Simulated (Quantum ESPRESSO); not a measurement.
**Ti2O under changes of volume**

One of the cells (11.596 Å³/atom); the others are scaled copies at fixed shape and fractional positions:

```
CELL_PARAMETERS angstrom
2.91940 0.00000 0.00000
-1.45970 2.52827 0.00000
0.00000 0.00000 4.71300
ATOMIC_POSITIONS crystal
Ti 0.33333 0.66667 0.72126
Ti 0.66667 0.33333 0.27874
O 0.00000 0.00000 0.00000
```

```yaml
Program: Quantum ESPRESSO 7.5
Functional: PBE
Potentials_or_basis: SSSP 1.3 efficiency PBE
Cutoff: 748 eV
Density_cutoff: 5987 eV
k_mesh: 10 × 10 × 6
Occupations: fermi-dirac, width 0.05 eV
Spin: no spin polarisation
```

| volume (Å³/atom) | energy over the lowest point (meV/atom) | pressure (GPa) | largest force (eV/Å) |
| --- | --- | --- | --- |
| 10.900 | 109.33 | 27.9 | 1.139 |
| 11.132 | 73.12 | 22.0 | 1.134 |
| 11.364 | 45.07 | 16.6 | 1.125 |
| 11.596 | 24.40 | 11.8 | 1.112 |
| 11.828 | ? | ? | ? |
| 12.059 | 2.47 | 3.4 | 1.079 |
| 12.291 | 0.00 | -0.2 | 1.060 |

Q: What does the run at 11.828 Å³/atom give?

A: Energy over the lowest point 10.40 meV/atom; pressure 7.4 GPa; largest force 1.097 eV/Å.

Worked out: A Birch-Murnaghan fit of order 3 (a polynomial in V^(-2/3)) to the other rows has its minimum at 12.29 Å³/atom with B0 = V·E''(V) = 182 GPa and B' = 4.1 at fixed shape and positions, which overstates the stiffness. It gives 10.40 meV/atom at 11.828 Å³/atom, against the run's 10.40, and -dE/dV = 7.5 GPa, against 7.4.

Energies are extrapolated to zero smearing.

Caveats: forces of over 1 eV/Å show positions far from the minimum, so gaps and moduli don't describe the material at rest.

Cost: 7 timed runs behind this (PBE single point; inputs of 3 atoms) took 22 to 33 s of wall time each (median 28 s), on one thread of Intel Xeon 6975P-C (Granite Rapids). Launch command: `OMP_NUM_THREADS=1 pw.x -in pw.in > pw.out`. The hosts were shared, so the times are rough.
